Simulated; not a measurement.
Input, command and steps of a relaxation.

```yaml
crystal:
  lattice:
    - [0.0, 1.8187790803, 1.8187790803]
    - [1.8187790803, 0.0, 1.8187790803]
    - [1.8187790803, 1.8187790803, 0.0]
  atoms:
    - { symbol: Cu, position: [0.0, 0.0, 0.0] }
basis:
  ecutwfc: 420
kpoints:
  mp_grid: { grid: [20, 20, 20] }
hamiltonian:
  xc: pbe
scf:
  occupations: { method: gaussian, width: 0.1 }
output:
  forces: true
  stress: true
  eigenvalues: true
relax:
  adjacent_minimum: "off"
  f_tol: 0.01
  max_steps: 60
  cell: { stress_tol: 0.1 }
```

```bash
dft run input.yaml --threads 1 --pin off --max-ram 2560MiB --backend cpu --events-out ev --progress --plain --runs-dir out
```

All numbers below come from DFT PBE, scalar-relativistic, plane waves, PAW.

Of 4 frames 3 are shown, positions in Å and forces in eV/Å; the SCF threshold varies from step to step. Steps run on the plane waves of an earlier cell, with a Pulay correction in the pressure. The basis is chosen afresh for the last frame, the zero of the energies, and at times for earlier ones too; energy and pressure step there, also at an unchanged geometry.

```xyz
1
Lattice="0.0000 1.8188 1.8188 1.8188 0.0000 1.8188 1.8188 1.8188 0.0000" Properties=species:S:1:pos:R:3:forces:R:3 pbc="T T T" step=1 free_energy_over_end_meV_per_atom=0.21 pressure_GPa=-0.89
Cu    0.0000    0.0000    0.0000    0.0000    0.0000    0.0000
1
Lattice="0.0000 1.8168 1.8168 1.8168 0.0000 1.8168 1.8168 1.8168 0.0000" Properties=species:S:1:pos:R:3:forces:R:3 pbc="T T T" step=2 free_energy_over_end_meV_per_atom=0.02 pressure_GPa=-0.44
Cu    0.0000    0.0000    0.0000    0.0000    0.0000    0.0000
1
Lattice="0.0000 1.8148 1.8148 1.8148 0.0000 1.8148 1.8148 1.8148 0.0000" Properties=species:S:1:pos:R:3:forces:R:3 pbc="T T T" step=4 free_energy_over_end_meV_per_atom=0.00 pressure_GPa=0.01
Cu    0.0000    0.0000    0.0000    0.0000    0.0000    0.0000
```

It took 9.7 s on 1 thread of Arm Neoverse V2, with other jobs on the host, peak memory 0.32 GiB.